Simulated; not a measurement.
# ZrPt: computed DOS

```cif
data_structure
_symmetry_space_group_name_H-M 'P 1'
_symmetry_Int_Tables_number 1
_cell_length_a 3.3601
_cell_length_b 3.3601
_cell_length_c 3.3601
_cell_angle_alpha 90.000
_cell_angle_beta 90.000
_cell_angle_gamma 90.000
_cell_volume 37.94
loop_
_atom_site_label
_atom_site_type_symbol
_atom_site_fract_x
_atom_site_fract_y
_atom_site_fract_z
_atom_site_occupancy
Zr1 Zr 0.50000 0.50000 0.50000 1
Pt1 Pt 0.00000 0.00000 0.00000 1
```

The runs use the primitive cell with vectors (3.360, 0.000, 0.000), (0.000, 3.360, 0.000), (0.000, 0.000, 3.360) Å, to which the k mesh refers.

Structure from Materials Project entry mp-11554 (possibly hypothetical), not relaxed further.

Spin–orbit coupling is left out, though it moves levels of the heavy atoms by tenths of an eV or more.

The calculation used DFT, PBE, all-electron LAPW, scalar-relativistic.

Settings: a Γ-centred 10×10×10 k mesh, Fermi–Dirac smearing of 0.05 eV, basis error target 1 meV/atom, no spin polarisation.

States per eV and cell, averaged over 0.4 eV, from -8.2 to 5.2 eV, with energies (bin centres) from the Fermi level; empty bins are left out. The partial columns, the largest 3 alone, are projections on Löwdin-orthogonalised atomic shells (those that the program's projection atoms carry: the occupied ones and, for some elements, an empty d or f shell; other empty shells have no column), summed over atoms of an element. Weights on diffuse s and p shells depend on that basis and aren't pure angular character.

| E (eV) | total | Pt 5d | Zr 4d | Pt 6s |
| --- | --- | --- | --- | --- |
| -8.1 | 0.01 | 0.00 | 0.00 | 0.00 |
| -7.7 | 0.08 | 0.00 | 0.00 | 0.03 |
| -7.3 | 0.15 | 0.00 | 0.00 | 0.06 |
| -6.9 | 0.21 | 0.00 | 0.01 | 0.09 |
| -6.5 | 0.30 | 0.02 | 0.01 | 0.13 |
| -6.1 | 0.45 | 0.05 | 0.04 | 0.19 |
| -5.7 | 1.39 | 0.38 | 0.34 | 0.45 |
| -5.3 | 1.82 | 0.77 | 0.44 | 0.45 |
| -4.9 | 2.71 | 1.82 | 0.58 | 0.13 |
| -4.5 | 3.47 | 2.54 | 0.65 | 0.07 |
| -4.1 | 5.32 | 4.26 | 0.84 | 0.06 |
| -3.7 | 3.63 | 3.00 | 0.52 | 0.06 |
| -3.3 | 4.72 | 3.97 | 0.46 | 0.16 |
| -2.9 | 2.71 | 2.12 | 0.33 | 0.10 |
| -2.5 | 1.27 | 0.74 | 0.29 | 0.08 |
| -2.1 | 0.98 | 0.50 | 0.28 | 0.07 |
| -1.7 | 0.75 | 0.40 | 0.20 | 0.07 |
| -1.3 | 0.79 | 0.44 | 0.21 | 0.08 |
| -0.9 | 1.19 | 0.44 | 0.50 | 0.08 |
| -0.5 | 1.68 | 0.45 | 0.89 | 0.06 |
| -0.1 | 1.97 | 0.43 | 1.19 | 0.04 |
| 0.3 | 2.56 | 0.51 | 1.79 | 0.04 |
| 0.7 | 2.75 | 0.43 | 2.00 | 0.07 |
| 1.1 | 2.53 | 0.27 | 1.97 | 0.09 |
| 1.5 | 1.57 | 0.14 | 1.33 | 0.02 |
| 1.9 | 1.34 | 0.12 | 1.11 | 0.02 |
| 2.3 | 0.97 | 0.10 | 0.77 | 0.03 |
| 2.7 | 1.27 | 0.13 | 0.97 | 0.06 |
| 3.1 | 2.88 | 0.31 | 2.36 | 0.06 |
| 3.5 | 2.04 | 0.24 | 1.62 | 0.03 |
| 3.9 | 0.67 | 0.06 | 0.42 | 0.05 |
| 4.3 | 0.67 | 0.03 | 0.31 | 0.08 |
| 4.7 | 1.49 | 0.03 | 0.64 | 0.14 |
| 5.1 | 0.91 | 0.02 | 0.31 | 0.08 |

Task: Which of the resolved shells contributes most within 0.3 eV of the Fermi level?

Result: Zr 4d, with 64 % of all states there; Pt 5d follows with 21 %.

Task: Where is the centre of the filled Pt 5d states between -14 eV and the top of the filled states?

Result: -3.60 eV from the Fermi level.

The run behind this (2 atoms in its input) needed 38 s of wall time on one thread of Arm Neoverse V2. Launch command: `dft run input.yaml --threads 1 --pin off --max-ram 2048MiB --backend cpu --events-out ev --progress --plain --runs-dir out`. The host was shared, so the time is rough. The program was a development build.
